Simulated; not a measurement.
# InAs (F-43m): settings compared

One crystal, InAs, is run at these levels: SVWN5, PBE; tasks: band structure, single point, equation of state.

All numbers are computed with an electronic-structure code; they aren't measurements. Logs are shortened: lines on timing, memory, paths and dates and some standing lists are left out, and cuts for length are marked.

**Experimental background.**

A printed reference work, data compilation reports, for a bulk crystal of InAs at 4.2 K: band gap 0.418 eV (direct).

How close the calculation comes is told below.

## 1. Starting point

Symmetry: F-43m, No. 216, cubic system. The conventional cell has a = 6.036 Å, b = 6.036 Å, c = 6.036 Å, α = 90.00°, β = 90.00°, γ = 90.00°. Around In (site symmetry -43m) lie 4 As at 2.61 Å. As (site symmetry -43m) is surrounded by 4 In at 2.61 Å.

## 2. Band structure, SVWN5

File input.yaml:

```yaml
crystal:
  lattice:
    - [0.0, 3.018, 3.018]
    - [3.018, 0.0, 3.018]
    - [3.018, 3.018, 0.0]
  atoms:
    - { symbol: In, position: [0.0, 0.0, 0.0] }
    - { symbol: As, position: [0.75, 0.75, 0.75] }
hamiltonian:
  xc: { exchange: slater, correlation: vwn5 }
  pseudopotentials: { kind: paw }
kpoints:
  mp_grid: { grid: [8, 8, 8] }
  band_path:
    path:
      - [[0.0, 0.0, 0.0], [0.5, 0.0, 0.5], [0.5, 0.25, 0.75], [0.375, 0.375, 0.75], [0.0, 0.0, 0.0], [0.5, 0.5, 0.5], [0.625, 0.25, 0.625], [0.5, 0.25, 0.75], [0.5, 0.5, 0.5], [0.375, 0.375, 0.75]]
      - [[0.625, 0.25, 0.625], [0.5, 0.0, 0.5]]
    npoints: 14
scf:
  occupations: { method: fermi_dirac, width: 0.05 }
  n_extra_bands: 6
output:
  forces: true
  stress: true
  eigenvalues: true
  fatbands: true
```

Potentials or basis: built-in PAW.

Command:

```
> dft run input.yaml --threads 2 --pin off --max-ram 5120MiB --backend cpu --events-out ev --progress --plain --runs-dir out
```

Output:

```text
Warning: RAYON_NUM_THREADS=2 ignored (pool sized by the plan → 2); use --threads N
scf.n_extra_bands = 6 over 14 filled bands (N_el = 28.0): the run solves 20 bands
Engine: dft, aarch64-unknown-linux-gnu
Pseudopotentials: kind: paw
Pseudopotential: In, paw, valence charge 13, recommended cutoff 420 eV (normal), In.paw
Pseudopotential: As, paw, valence charge 15, recommended cutoff 420 eV (normal), As.paw
Functional definition: unnamed
  exchange = slater_x
  correlation = vwn5_c
Crystal: 2 atoms, lattice volume = 54.978 Å³
Basis set: ecut = 420 eV, 1067 PW (Γ)
Bands: 20, of which v1, the nominal top of the filled ones, is band 14 counted from 1 (13 counted from 0)
Symmetry: 24 space group operations
Space group: F-43m (ITA 216), of the structure as read, at distance tolerance 3.8e-5 Å
k-points: 29 of 512 (time reversal used)
Non-local potential: In, projectors of the file, l = 0: 2, l = 1: 2, l = 2: 2, l = 3: 2
Non-local potential: As, projectors of the file, l = 0: 2, l = 1: 2, l = 2: 3, l = 3: 1
PAW form: soft (Blöchl's): semilocal exchange-correlation on the pseudo side does not see the compensation charge
PAW frozen core: In, regenerated for the run's functional, and the local potential with it (the file was generated under x = pbe(κ = 0.804, μ = 0.2195149727645171), c = pbe(β = 0.06672455060314922))
PAW frozen core: As, regenerated for the run's functional, and the local potential with it (the file was generated under x = pbe(κ = 0.804, μ = 0.2195149727645171), c = pbe(β = 0.06672455060314922))
PAW one-centre angular grid: In, 590 points (default); XC on 64 Gauss nodes
PAW one-centre angular grid: As, 590 points (default); XC on 64 Gauss nodes
Initial density: superposition of atomic densities (neutral atoms: chi_scale 0, normalization atom), corrected by the library's trained network
Initial wavefunctions: pseudopotential atomic-orbital guess
Functional: x = slater, c = vwn5
SCF iter   1: F=—  HF=-10232.169317 eV  |F-HF|=—  |Δ(HF+E_count)|=         —  Δρ=6.80e-3  dr2=2.07e-2  ethr=1.77e-3  ⟨swp⟩=6.0  Hψ=2970  notcnv=0
preconditioner: auto → none  [insulator: Δε(μ)=0.749 eV  Ē_g=16.176 eV  σ=0.050 eV  W_gap=0.71  n_scr=14 (ndim 8)  ℏωp=21.2 eV  f_vac=0.106  D(μ)=0.06/eV (n_scr^D=0)  ε∞_Penn≈2.7]
SCF iter   2: F=—  HF=-10232.161599 eV  |F-HF|=—  |Δ(HF+E_count)|=   7.72e-3  Δρ=2.50e-3  dr2=1.58e-3  ethr=7.39e-5  ⟨swp⟩=3.0  Hψ=1207  notcnv=0  defer=40
SCF iter   3: F=—  HF=-10232.161368 eV  |F-HF|=—  |Δ(HF+E_count)|=   2.31e-4  Δρ=7.13e-4  dr2=2.24e-4  ethr=5.63e-6  ⟨swp⟩=2.9  Hψ=1074  notcnv=0  defer=40
SCF iter   4: F=—  HF=-10232.161319 eV  |F-HF|=—  |Δ(HF+E_count)|=   4.93e-5  Δρ=2.54e-4  dr2=1.91e-5  ethr=8.00e-7  ⟨swp⟩=2.9  Hψ=945  notcnv=0  defer=40
SCF iter   5: F=—  HF=-10232.161319 eV  |F-HF|=—  |Δ(HF+E_count)|=   2.42e-7  Δρ=1.63e-5  dr2=1.39e-7  ethr=6.81e-8  ⟨swp⟩=2.3  Hψ=696  notcnv=0  defer=40
SCF iter   6: F=-10232.161319 eV  HF=-10232.161319 eV  |F-HF|=2.06e-10  |Δ(HF+E_count)|=   6.97e-9  Δρ=2.84e-6  dr2=3.68e-9  ethr=3.57e-10  ⟨swp⟩=8.1  Hψ=2584  notcnv=0
SCF 1 converged in 6 iterations: F = -10232.161319 eV  dr2 = 3.68e-9
NSCF: frozen V_eff on 142 k-points
SCF converged after 6 iterations
Free energy (F): -10232.161319 eV
Harris-Foulkes:  -10232.161319 eV  (|F-HF|=2.06e-10)
Internal energy: -10232.160786 eV  (E = F + TS)
E sigma→0 (E₀):  -10232.161052 eV
Entropy (-TS):   -0.000533 eV (-0.266 meV/atom)
Fermi energy:    7.651106 eV
--- Per-component energies (eV) ---
  E_band       = -320.614116
  E_kinetic    = 348.370376
  E_local      = -3278.344624  (includes V_loc(G=0)·N_el)
  E_nonlocal   = -294.961116
  E_hartree    = 1581.422040
  E_xc         = -292.649103
  E_vxc        = -180.841796  (∫ρ·V_xc dr)
  E_paw        = -5770.559477  (= ΣΔE_a)
  E_vpaw       = -77.681513  (= ΣTr[D̂ρ^β])
  E_aug_tail   = 0.000035  (compensation charges beyond the density's cutoff)
  E_ewald      = -2527.799418
  E_core_change = 2.360501  (= ΣΔE_core)
  E_smearing   = -0.000533  (= −TS)
  E_closure    = -0.000000  (closes the sum)
  Σ components = -10232.161319   (vs F -10232.161319, Δ=0.00e0)
--- Forces (eV/Å), atoms counted from 1 ---
  atom   1  In    -0.00000000     0.00000000    -0.00000000
  atom   2  As     0.00000000    -0.00000000     0.00000000
  max |Σ_I F_I| component: 1.83e-16 eV/Å
--- Stress (GPa, compression-positive) ---
       -0.325270      -0.000000      -0.000000
        0.000000      -0.325270       0.000000
       -0.000000       0.000000      -0.325270
  P = ⅓ Tr σ = -0.3253 GPa (-3.253 kbar)
--- Band table (eV; the first three rows and the last of 29) ---
  k-point 0: bands = ["-27.5557", "-27.5557", "-27.5557", "-27.5475", "-27.5475", "-6.7494", "-6.7494", "-6.7494", "-6.6187", "-6.6187", "-4.3694", "7.1902", "7.6043", "7.6043", "7.6043", "11.4410", "11.4410", "11.4410", "14.8997", "17.3937"]
  k-point 1: bands = ["-27.5557", "-27.5557", "-27.5557", "-27.5474", "-27.5474", "-6.7716", "-6.7434", "-6.7434", "-6.6188", "-6.6188", "-4.2049", "5.6176", "7.4075", "7.4075", "8.5789", "11.5764", "11.7250", "11.7250", "15.7573", "16.4318"]
  k-point 2: bands = ["-27.5558", "-27.5556", "-27.5556", "-27.5474", "-27.5474", "-6.8210", "-6.7302", "-6.7302", "-6.6176", "-6.6176", "-3.7555", "3.8116", "7.0217", "7.0217", "8.7002", "12.1647", "12.1647", "12.6541", "15.8041", "16.1794"]
  k-point 28: bands = ["-27.5557", "-27.5557", "-27.5552", "-27.5474", "-27.5471", "-6.9204", "-6.6976", "-6.6725", "-6.6352", "-6.6106", "-2.2751", "1.7973", "4.6034", "4.6778", "11.7433", "11.8212", "12.4875", "13.5892", "17.3100", "19.2832"]
```

It took 6.7 s on 2 threads of Arm Neoverse V1, shared host; peak memory 0.34 GiB.

What came out:

- Free energy: -10232.1613 eV
- Pressure: -0.3 GPa
- Band gap on the k mesh: none (metal or under the smearing width)

Levels at the corners of the path, in eV from the Fermi level:
| point | band 11 | band 12 | band 13 | band 14 | band 15 | band 16 | band 17 | band 18 |
| --- | --- | --- | --- | --- | --- | --- | --- | --- |
| Γ | -12.02 | -0.46 | -0.05 | -0.05 | -0.05 | 3.79 | 3.79 | 3.79 |
| X | -9.98 | -5.99 | -2.41 | -2.41 | 1.37 | 1.91 | 8.98 | 9.13 |
| W | -9.93 | -5.85 | -3.05 | -2.97 | 4.09 | 4.17 | 4.84 | 5.94 |
| K | -10.00 | -5.86 | -3.38 | -2.03 | 1.95 | 4.14 | 7.14 | 7.31 |
| Γ | -12.02 | -0.46 | -0.05 | -0.05 | -0.05 | 3.79 | 3.79 | 3.79 |
| L | -10.53 | -5.91 | -1.05 | -1.05 | 0.75 | 4.58 | 4.58 | 6.66 |
| U | -10.00 | -5.86 | -3.38 | -2.03 | 1.95 | 4.14 | 7.14 | 7.31 |
| W | -9.93 | -5.85 | -3.05 | -2.97 | 4.09 | 4.17 | 4.84 | 5.94 |
| L | -10.53 | -5.91 | -1.05 | -1.05 | 0.75 | 4.58 | 4.58 | 6.66 |
| K | -10.00 | -5.86 | -3.38 | -2.03 | 1.95 | 4.14 | 7.14 | 7.31 |
| U | -10.00 | -5.86 | -3.38 | -2.03 | 1.95 | 4.14 | 7.14 | 7.31 |
| X | -9.98 | -5.99 | -2.41 | -2.41 | 1.37 | 1.91 | 8.98 | 9.13 |

Caveat: spin-orbit coupling is left out, which moves the levels of the heavy elements; the PAW data sets come from PBE, with cores solved anew for the run's functional, which leaves a small shift of forces and pressure; this crystal is a semiconductor, whose small gap the functional closes, so the metal is an error of the method.

## 3. Single point, PBE, 25.84 Å³/atom (volume scaled by 0.94)

File input.yaml:

```yaml
crystal:
  lattice:
    - [0.0, 2.9563908761, 2.9563908761]
    - [2.9563908761, 0.0, 2.9563908761]
    - [2.9563908761, 2.9563908761, 0.0]
  atoms:
    - { symbol: In, position: [0.0, 0.0, 0.0] }
    - { symbol: As, position: [0.75, 0.75, 0.75] }
hamiltonian:
  xc: pbe
  pseudopotentials: { kind: paw, core: small }
kpoints:
  mp_grid: { grid: [8, 8, 8] }
scf:
  occupations: { method: fermi_dirac, width: 0.05 }
output:
  forces: true
  stress: true
  eigenvalues: true
```

Potentials or basis: built-in PAW.

Command:

```
> dft run input.yaml --threads 2 --pin off --max-ram 5120MiB --backend cpu --events-out ev --progress --plain --runs-dir out
```

It took 1.4 s on 2 threads of Arm Neoverse V1, shared host; peak memory 0.33 GiB.

The run converged. Its results:

```
Free energy            : -10454.2783 eV
Pressure               : 9.1 GPa
Band gap on the k mesh : 0.15 eV, direct
```

Caveat: spin-orbit coupling is left out, which moves the levels of the heavy elements.

## 4. Single point, PBE, 26.39 Å³/atom (volume scaled by 0.96)

Changes to input.yaml since step 3:

```diff
@@ -2,5 +2,5 @@
   lattice:
-    - [0.0, 2.9563908761, 2.9563908761]
-    - [2.9563908761, 0.0, 2.9563908761]
-    - [2.9563908761, 2.9563908761, 0.0]
+    - [0.0, 2.9772112161, 2.9772112161]
+    - [2.9772112161, 0.0, 2.9772112161]
+    - [2.9772112161, 2.9772112161, 0.0]
   atoms:
@@ -19 +19,5 @@
   eigenvalues: true
+  write_density: true
+  write_potential: true
+  elf: true
+  volumetric_format: npy
```

Command:

```
> dft run input.yaml --threads 2 --pin off --max-ram 5120MiB --backend cpu --events-out ev --progress --plain --runs-dir out
```

Wall time 1.9 s (2 threads of Arm Neoverse V1, shared host); peak memory 0.34 GiB.

It converged, with:

| Quantity | Value |
| --- | --- |
| Free energy | -10454.3344 eV |
| Pressure | 7.3 GPa |
| Band gap on the k mesh | none (metal or under the smearing width) |

## 5. Single point, PBE, 26.94 Å³/atom (volume scaled by 0.98)

Changes to input.yaml since step 4:

```diff
@@ -2,5 +2,5 @@
   lattice:
-    - [0.0, 2.9772112161, 2.9772112161]
-    - [2.9772112161, 0.0, 2.9772112161]
-    - [2.9772112161, 2.9772112161, 0.0]
+    - [0.0, 2.9977443561, 2.9977443561]
+    - [2.9977443561, 0.0, 2.9977443561]
+    - [2.9977443561, 2.9977443561, 0.0]
   atoms:
```

Command:

```
> dft run input.yaml --threads 2 --pin off --max-ram 5120MiB --backend cpu --events-out ev --progress --plain --runs-dir out
```

Wall time 2 s (2 threads of Arm Neoverse V1, shared host); peak memory 0.34 GiB.

Results (log left out):

| Quantity | Value |
| --- | --- |
| Free energy | -10454.3791 eV |
| Pressure | 5.7 GPa |
| Band gap on the k mesh | none (metal or under the smearing width) |

## 6. Single point, PBE, 27.49 Å³/atom

File input.yaml:

```yaml
crystal:
  lattice:
    - [0.0, 3.018, 3.018]
    - [3.018, 0.0, 3.018]
    - [3.018, 3.018, 0.0]
  atoms:
    - { symbol: In, position: [0.0, 0.0, 0.0] }
    - { symbol: As, position: [0.75, 0.75, 0.75] }
hamiltonian:
  xc: pbe
  pseudopotentials: { kind: paw, core: small }
kpoints:
  mp_grid: { grid: [8, 8, 8] }
scf:
  occupations: { method: fermi_dirac, width: 0.05 }
output:
  forces: true
  stress: true
  eigenvalues: true
```

Potentials or basis: built-in PAW.

Command:

```
> dft run input.yaml --threads 2 --pin off --max-ram 5120MiB --backend cpu --events-out ev --progress --plain --runs-dir out
```

Wall time 1.4 s (2 threads of Arm Neoverse V1, shared host); peak memory 0.34 GiB.

It converged, with:

```yaml
Free_energy: -10454.4134 eV
Pressure: 4.3 GPa
Band_gap_on_the_k_mesh: none (metal or under the smearing width)
```

## 7. Single point, PBE, 28.04 Å³/atom (volume scaled by 1.02)

Changes to input.yaml since step 6:

```diff
@@ -2,5 +2,5 @@
   lattice:
-    - [0.0, 3.018, 3.018]
-    - [3.018, 0.0, 3.018]
-    - [3.018, 3.018, 0.0]
+    - [0.0, 3.0379873375, 3.0379873375]
+    - [3.0379873375, 0.0, 3.0379873375]
+    - [3.0379873375, 3.0379873375, 0.0]
   atoms:
```

Command:

```
> dft run input.yaml --threads 2 --pin off --max-ram 5120MiB --backend cpu --events-out ev --progress --plain --runs-dir out
```

Run time: 1.5 s. Hardware: 2 threads of Arm Neoverse V1, shared host; peak memory 0.34 GiB.

It converged, with:

```yaml
Free_energy: -10454.4384 eV
Pressure: 3.0 GPa
Band_gap_on_the_k_mesh: none (metal or under the smearing width)
```

## 8. Single point, PBE, 28.59 Å³/atom (volume scaled by 1.04)

Changes to input.yaml since step 7:

```diff
@@ -2,5 +2,5 @@
   lattice:
-    - [0.0, 3.0379873375, 3.0379873375]
-    - [3.0379873375, 0.0, 3.0379873375]
-    - [3.0379873375, 3.0379873375, 0.0]
+    - [0.0, 3.0577150807, 3.0577150807]
+    - [3.0577150807, 0.0, 3.0577150807]
+    - [3.0577150807, 3.0577150807, 0.0]
   atoms:
```

Command:

```
> dft run input.yaml --threads 2 --pin off --max-ram 5120MiB --backend cpu --events-out ev --progress --plain --runs-dir out
```

It took 1.5 s on 2 threads of Arm Neoverse V1, shared host; peak memory 0.34 GiB.

The run converged. Its results:

```
Free energy            : -10454.4549 eV
Pressure               : 1.8 GPa
Band gap on the k mesh : none (metal or under the smearing width)
```

## 9. Single point, PBE, 29.14 Å³/atom (volume scaled by 1.06)

Changes to input.yaml since step 8:

```diff
@@ -2,5 +2,5 @@
   lattice:
-    - [0.0, 3.0577150807, 3.0577150807]
-    - [3.0577150807, 0.0, 3.0577150807]
-    - [3.0577150807, 3.0577150807, 0.0]
+    - [0.0, 3.0771914981, 3.0771914981]
+    - [3.0771914981, 0.0, 3.0771914981]
+    - [3.0771914981, 3.0771914981, 0.0]
   atoms:
@@ -19 +19,5 @@
   eigenvalues: true
+  write_density: true
+  write_potential: true
+  elf: true
+  volumetric_format: npy
```

Potentials or basis: built-in PAW.

Command:

```
> dft run input.yaml --threads 2 --pin off --max-ram 5120MiB --backend cpu --events-out ev --progress --plain --runs-dir out
```

It took 2.2 s on 2 threads of Arm Neoverse V1, shared host; peak memory 0.35 GiB.

Results (log left out):

```yaml
Free_energy: -10454.4639 eV
Pressure: 0.8 GPa
Band_gap_on_the_k_mesh: none (metal or under the smearing width)
```

## 10. Equation of state, PBE

Potentials or basis: built-in PAW small core.

This step only gathers the single runs of the series.

What came out:

```
Equilibrium volume : 29.59 Å³/atom (rough: see the caveat)
Bulk modulus       : 49 GPa (rough)
```

Energy against volume, from the lowest point:
```csv
volume (Å³/atom),energy (meV/atom)
25.840,92.78
26.389,64.71
26.939,42.38
27.489,25.24
28.039,12.76
28.588,4.49
29.138,0.00
```

Caveat: the minimum lies near or beyond the end of the volumes run.

## 11. Against experiment

Step 2. A measured gap of InAs is 0.418 eV (direct; 4.2 K; a printed reference work, data compilation); the calculated 0.00 eV misses it by -0.42 eV. Spin-orbit coupling on As, In is left out. The value is that of SVWN5 on a finite k mesh, which can miss the band edges, without temperature or zero-point motion.
